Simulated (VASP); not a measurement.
Crystal: Eu2O3.

```
CELL_PARAMETERS angstrom
3.78830 0.00000 0.00000
-1.89415 3.28076 0.00000
0.00000 0.00000 5.82084
ATOMIC_POSITIONS crystal
Eu 0.33333 0.66667 0.24244
Eu 0.66667 0.33333 0.75756
O 0.33333 0.66667 0.65110
O 0.66667 0.33333 0.34890
O 0.00000 0.00000 0.00000
```

Measurements of this composition are mostly on another form, of space group No. 206.

Base run:

* Program: VASP 6.6.1
* Functional: PBE
* Potentials or basis: VASP PAW PBE potentials, release 64 (Eu, O)
* Cutoff: 520 eV
* k mesh: 8 × 8 × 5
* Occupations: gaussian, width 0.014 eV
* Spin: collinear spin, ferromagnetic start
* Starting moments: [7.0, 7.0, 0.0, 0.0, 0.0] μB

Its results: band gap on the k mesh none (metal or under the smearing width); pressure 1.6 GPa; net moment 12.00 μB per cell; site moments Eu +6.05; O -0.14, -0.19 μB; largest force 0.084 eV/Å.

The run is repeated on the same cell with these changes: further incar settings from ALGO = Fast; EDIFF = 1e-07 to ALGO = Fast; EDIFF = 1e-06. What comes out?

Band gap on the k mesh none (metal or under the smearing width); pressure 2.0 GPa; net moment 12.00 μB per cell; site moments Eu +6.05; O -0.14, -0.19 μB; largest force 0.084 eV/Å.

Caveats: spin-orbit coupling is left out, which moves the levels of the heavy elements; without U or exact exchange the f levels are misplaced, which can close gaps and shift moments and volumes.

Timing: of two timed runs behind this (PBE single point; inputs of 5 atoms), the shorter took 12 min of wall time and the longer 31 min, on one MPI rank of Intel Xeon Platinum 8488C (Sapphire Rapids). Launch command: `mpirun -np 1 vasp_std > vasp.out`. The hosts were shared with other jobs.
